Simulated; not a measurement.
Crystal: TaSeS.

```
Ta Se S
1.0
     3.43333    0.00000    0.00000
    -1.71666    2.97335    0.00000
     0.00000    0.00000    6.39995
Ta Se S
1 1 1
Direct
  0.00000 0.00000 0.01060
  0.66667 0.33333 0.74391
  0.33333 0.66667 0.24549
```

The cell comes from a database or a generator and needn't be the stable form of this composition.

Base run:

| Property | Result |
| --- | --- |
| Program | unnamed code |
| Functional | r2SCAN |
| Potentials or basis | built-in PAW |
| Cutoff | 500 eV |
| Density cutoff | 2000 eV |
| k mesh | 9 × 9 × 4 |
| Occupations | fermi-dirac, width 0.05 eV |
| Spin | no spin polarisation |

Its results: band gap on the k mesh none (metal or under the smearing width); pressure -1.8 GPa; largest force 0.489 eV/Å.

Problem. After a change of settings the same cell gave: band gap on the k mesh none (metal or under the smearing width); pressure -6.9 GPa; largest force 0.626 eV/Å. Which change was it?
A. functional from r2SCAN to LDA; cutoff from 500 eV to 420 eV; density cutoff from 2000 eV to 1680 eV
B. functional from r2SCAN to PBEsol; cutoff from 500 eV to 420 eV; density cutoff from 2000 eV to 1680 eV; hubbard terms from none to Ta d U = 5 eV; hubbard projectors from none to ortho-atomic (the default)
C. functional from r2SCAN to PBEsol; cutoff from 500 eV to 420 eV; density cutoff from 2000 eV to 1680 eV
D. functional from r2SCAN to PBEsol; cutoff from 500 eV to 420 eV; density cutoff from 2000 eV to 1680 eV; spin from no spin polarisation to spin-orbit coupling, no magnetisation; potential files from those of the base run to others of the same set

Solution. A.

Caveats: the PAW data sets come from PBE, with cores solved anew for the run's functional, which leaves a small shift of forces and pressure.

Not every run made on this cell is shown here.

Run times: 13 timed runs behind this (inputs of 3 atoms) took 14 to 73 s of wall time each (median 24 s), on 2 threads of AMD EPYC 7R13 (Zen 3) or Intel Xeon at 2.5 GHz (Skylake/Cascade Lake), plus one NVIDIA H100 GPU for one of the runs. For example: LDA band structure, 16 s on 2 threads; PBEsol band structure, 22 s on 2 threads; r2SCAN band structure, 26 s on 2 threads; PBEsol band structure with spin-orbit coupling, 54 s on 2 threads. This isn't a like-for-like benchmark. The hosts were shared with other jobs. The program was a development build.
